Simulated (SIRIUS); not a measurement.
Set up this calculation in SIRIUS 7.12.0, as the native input.

| Item | Value |
| --- | --- |
| Task | single point |
| Functional | PBE |
| Potentials or basis | all-electron FP-LAPW |
| Cutoff | 161 eV |
| Basis | apw+lo standard |
| k mesh | 7 × 7 × 7 |
| Occupations | fermi-dirac, width 0.05 eV |
| Spin | no spin polarisation |
| Muffin tin radii | S 2.27, Sn 2.52 bohr |
| Basis cutoff (gk_cutoff) | 3.44 1/bohr |
| Cutoff of density and potential (pw_cutoff) | 20 1/bohr |
| lmax of the basis | 10 |
| lmax of density and potential | 8 |
| Valence relativity | iora |
| Core states | S 1s, Sn 1s2s2p3s3p3d |
| Local orbitals (radial functions) | S 12, Sn 14 |
| Reference energy of the basis | 0.17 Ha |
| Smallest sphere radius times basis cutoff | 7.81 |
| Start of the SCF | LDA density |

The system is SnS.

```
Sn S
1.0
     2.07400   -5.74000    0.00000
     2.07400    5.74000    0.00000
     0.00000    0.00000    4.17700
Sn S
2 2
Direct
  0.12000 0.88000 0.75000
  0.88000 0.12000 0.25000
  0.34900 0.65100 0.75000
  0.65100 0.34900 0.25000
```

Measurements of this composition are mostly on another form, of space group No. 62.

These files were run (other wordings do the same):

sirius.json

```json
{
  "control": {
    "processing_unit": "cpu",
    "std_evp_solver_name": "lapack",
    "gen_evp_solver_name": "lapack",
    "verbosity": 2,
    "print_forces": true,
    "ortho_rf": true,
    "use_second_variation": true,
    "rmt_max": 3.0,
    "num_bands_to_print": 24,
    "save_wf": true
  },
  "parameters": {
    "electronic_structure_method": "full_potential_lapwlo",
    "xc_functionals": ["XC_GGA_X_PBE", "XC_GGA_C_PBE"],
    "core_relativity": "dirac",
    "valence_relativity": "iora",
    "num_fv_states": 45,
    "smearing": "fermi_dirac",
    "smearing_width": 0.0018374661,
    "pw_cutoff": 20,
    "gk_cutoff": 3.44,
    "lmax_apw": 10,
    "lmax_rho": 8,
    "lmax_pot": 8,
    "num_mag_dims": 0,
    "auto_rmt": 0,
    "ngridk": [7, 7, 7],
    "shiftk": [0, 0, 0],
    "num_dft_iter": 80,
    "energy_tol": 1e-07,
    "density_tol": 1e-05,
    "use_symmetry": true
  },
  "settings": {"tol_ne": 1e-10},
  "iterative_solver": {"type": "exact"},
  "mixer": {"type": "anderson", "beta": 0.5, "max_history": 8},
  "unit_cell": {
    "lattice_vectors": [[3.9192919825, -10.8470279554, 0.0], [3.9192919825, 10.8470279554, 0.0], [0.0, 0.0, 7.8933860226]],
    "atom_types": ["S", "Sn"],
    "atom_files": {"S": "S.json", "Sn": "Sn.json"},
    "atoms": {"S": [[0.349, 0.651, 0.75], [0.651, 0.349, 0.25]], "Sn": [[0.12, 0.88, 0.75], [0.88, 0.12, 0.25]]}
  }
}
```

S.json

```json
{
  "name": "sulphur",
  "symbol": "S",
  "number": 16,
  "mass": 32.065,
  "rmin": 1e-06,
  "rmt": 2.27,
  "nrmt": 800,
  "rinf": 13.52,
  "core": "1s",
  "valence": [
    {"basis": [{"enu": -0.03, "dme": 0, "n": 0, "auto": 0}, {"enu": -0.03, "dme": 1, "n": 0, "auto": 0}]},
    {"l": 0, "n": 1, "basis": [{"enu": -0.0666, "dme": 0, "n": 0, "auto": 0}]},
    {"l": 1, "n": 2, "basis": [{"enu": 0.07, "dme": 0, "n": 0, "auto": 0}]},
    {"l": 2, "n": 3, "basis": [{"enu": 0.07, "dme": 0, "n": 0, "auto": 0}]},
    {"l": 3, "n": 4, "basis": [{"enu": 0.07, "dme": 0, "n": 0, "auto": 0}]}
  ],
  "lo": [
    {
      "l": 0,
      "basis": [{"enu": -0.0666, "dme": 0, "n": 0, "auto": 0}, {"enu": -0.0666, "dme": 1, "n": 0, "auto": 0}]
    },
    {
      "l": 0,
      "basis": [{"enu": -0.0666, "dme": 1, "n": 0, "auto": 0}, {"enu": -0.0666, "dme": 2, "n": 0, "auto": 0}]
    },
    {
      "l": 0,
      "basis": [{"enu": -7.4063, "dme": 0, "n": 2, "auto": 1}, {"enu": -7.4063, "dme": 1, "n": 2, "auto": 1}]
    },
    {
      "l": 0,
      "basis": [{"enu": -0.0666, "dme": 0, "n": 0, "auto": 0}, {"enu": 2.2622, "dme": 0, "n": 0, "auto": 0}]
    },
    {"l": 1, "basis": [{"enu": 0.07, "dme": 0, "n": 0, "auto": 0}, {"enu": 0.07, "dme": 1, "n": 0, "auto": 0}]},
    {
      "l": 1,
      "basis": [{"enu": -5.4182, "dme": 0, "n": 2, "auto": 1}, {"enu": -5.4182, "dme": 1, "n": 2, "auto": 1}]
    },
    {
      "l": 1,
      "basis": [{"enu": -5.4182, "dme": 1, "n": 2, "auto": 1}, {"enu": 0.07, "dme": 0, "n": 0, "auto": 0}]
    },
    {"l": 1, "basis": [{"enu": 0.07, "dme": 0, "n": 0, "auto": 0}, {"enu": 3.6408, "dme": 0, "n": 0, "auto": 0}]},
    {"l": 2, "basis": [{"enu": 0.07, "dme": 0, "n": 0, "auto": 0}, {"enu": 0.07, "dme": 1, "n": 0, "auto": 0}]},
    {"l": 2, "basis": [{"enu": 0.07, "dme": 1, "n": 0, "auto": 0}, {"enu": 0.07, "dme": 2, "n": 0, "auto": 0}]},
    {"l": 2, "basis": [{"enu": 0.07, "dme": 0, "n": 0, "auto": 0}, {"enu": 3.0974, "dme": 0, "n": 0, "auto": 0}]},
    {"l": 3, "basis": [{"enu": 0.07, "dme": 0, "n": 0, "auto": 0}, {"enu": 0.07, "dme": 1, "n": 0, "auto": 0}]}
  ],
  "free_atom": [... radial grid and density of the free atom, the start of the SCF ...]
}
```

Sn.json

```json
{
  "name": "tin",
  "symbol": "Sn",
  "number": 50,
  "mass": 118.71,
  "rmin": 1e-06,
  "rmt": 2.52,
  "nrmt": 800,
  "rinf": 17.22,
  "core": "1s2s2p3s3p3d",
  "valence": [
    {"basis": [{"enu": -0.03, "dme": 0, "n": 0, "auto": 0}, {"enu": -0.03, "dme": 1, "n": 0, "auto": 0}]},
    {"l": 0, "n": 1, "basis": [{"enu": -0.007, "dme": 0, "n": 0, "auto": 0}]},
    {"l": 1, "n": 2, "basis": [{"enu": 0.07, "dme": 0, "n": 0, "auto": 0}]},
    {"l": 2, "n": 3, "basis": [{"enu": 0.07, "dme": 0, "n": 0, "auto": 0}]},
    {"l": 3, "n": 4, "basis": [{"enu": 0.07, "dme": 0, "n": 0, "auto": 0}]}
  ],
  "lo": [
    {
      "l": 0,
      "basis": [{"enu": -0.007, "dme": 0, "n": 0, "auto": 0}, {"enu": -0.007, "dme": 1, "n": 0, "auto": 0}]
    },
    {
      "l": 0,
      "basis": [{"enu": -4.6845, "dme": 0, "n": 4, "auto": 1}, {"enu": -4.6845, "dme": 1, "n": 4, "auto": 1}]
    },
    {
      "l": 0,
      "basis": [{"enu": -4.6845, "dme": 1, "n": 4, "auto": 1}, {"enu": -0.007, "dme": 0, "n": 0, "auto": 0}]
    },
    {
      "l": 0,
      "basis": [{"enu": -0.007, "dme": 0, "n": 0, "auto": 0}, {"enu": 2.5125, "dme": 0, "n": 0, "auto": 0}]
    },
    {"l": 1, "basis": [{"enu": 0.07, "dme": 0, "n": 0, "auto": 0}, {"enu": 0.07, "dme": 1, "n": 0, "auto": 0}]},
    {
      "l": 1,
      "basis": [{"enu": -3.0743, "dme": 0, "n": 4, "auto": 1}, {"enu": -3.0743, "dme": 1, "n": 4, "auto": 1}]
    },
    {
      "l": 1,
      "basis": [{"enu": -3.0743, "dme": 1, "n": 4, "auto": 1}, {"enu": 0.07, "dme": 0, "n": 0, "auto": 0}]
    },
    {"l": 1, "basis": [{"enu": 0.07, "dme": 0, "n": 0, "auto": 0}, {"enu": 2.9675, "dme": 0, "n": 0, "auto": 0}]},
    {"l": 2, "basis": [{"enu": 0.07, "dme": 0, "n": 0, "auto": 0}, {"enu": 0.07, "dme": 1, "n": 0, "auto": 0}]},
    {
      "l": 2,
      "basis": [{"enu": -0.7416, "dme": 0, "n": 4, "auto": 1}, {"enu": -0.7416, "dme": 1, "n": 4, "auto": 1}]
    },
    {
      "l": 2,
      "basis": [{"enu": -0.7416, "dme": 1, "n": 4, "auto": 1}, {"enu": 0.07, "dme": 0, "n": 0, "auto": 0}]
    },
    {"l": 2, "basis": [{"enu": 0.07, "dme": 0, "n": 0, "auto": 0}, {"enu": 3.3454, "dme": 0, "n": 0, "auto": 0}]},
    {"l": 3, "basis": [{"enu": 0.07, "dme": 0, "n": 0, "auto": 0}, {"enu": 0.07, "dme": 1, "n": 0, "auto": 0}]},
    {"l": 3, "basis": [{"enu": 0.07, "dme": 0, "n": 0, "auto": 0}, {"enu": 2.81, "dme": 0, "n": 0, "auto": 0}]}
  ],
  "free_atom": [... radial grid and density of the free atom, the start of the SCF ...]
}
```

sirius_start.json

```json
{
  "control": {
    "processing_unit": "cpu",
    "std_evp_solver_name": "lapack",
    "gen_evp_solver_name": "lapack",
    "verbosity": 1,
    "print_forces": false,
    "ortho_rf": true,
    "use_second_variation": true,
    "rmt_max": 3.0,
    "num_bands_to_print": 24,
    "save_wf": false
  },
  "parameters": {
    "electronic_structure_method": "full_potential_lapwlo",
    "xc_functionals": ["XC_LDA_X", "XC_LDA_C_PW"],
    "core_relativity": "dirac",
    "valence_relativity": "iora",
    "num_fv_states": 45,
    "smearing": "fermi_dirac",
    "smearing_width": 0.0055123983,
    "pw_cutoff": 20,
    "gk_cutoff": 2.75,
    "lmax_apw": 10,
    "lmax_rho": 8,
    "lmax_pot": 8,
    "num_mag_dims": 0,
    "auto_rmt": 0,
    "ngridk": [3, 3, 3],
    "shiftk": [0, 0, 0],
    "num_dft_iter": 30,
    "energy_tol": 0.01,
    "density_tol": 0.05,
    "use_symmetry": true
  },
  "settings": {"tol_ne": 1e-10},
  "iterative_solver": {"type": "exact"},
  "mixer": {"type": "anderson", "beta": 0.5, "max_history": 8},
  "unit_cell": {
    "lattice_vectors": [[3.9192919825, -10.8470279554, 0.0], [3.9192919825, 10.8470279554, 0.0], [0.0, 0.0, 7.8933860226]],
    "atom_types": ["S", "Sn"],
    "atom_files": {"S": "S.json", "Sn": "Sn.json"},
    "atoms": {"S": [[0.349, 0.651, 0.75], [0.651, 0.349, 0.25]], "Sn": [[0.12, 0.88, 0.75], [0.88, 0.12, 0.25]]}
  }
}
```

Potentials or basis: all-electron FP-LAPW, apw+lo standard.

Command:

```sh
$ OMP_NUM_THREADS=2 sirius.scf --input=sirius_start.json --output=start.json
$ OMP_NUM_THREADS=2 sirius.scf --input=sirius.json --output=output.json --task=1
```

It gave:

- Largest force: 0.424 eV/Å
- Band gap on the k mesh: 0.85 eV, indirect (least direct gap 0.98 eV)
- All electrons inside the program's atomic spheres: Sn 47.77; S 14.66 (radii S 2.27, Sn 2.52 bohr)

Caveat: spin-orbit coupling is left out, which moves the levels of the heavy elements; an odd mesh through Γ misses points on the zone boundary, where band edges often lie; the cell was measured hot, at 905 K.

Wall time 5 min on 2 threads of Arm Neoverse V1, on a shared host, peak memory 1.1 GiB.
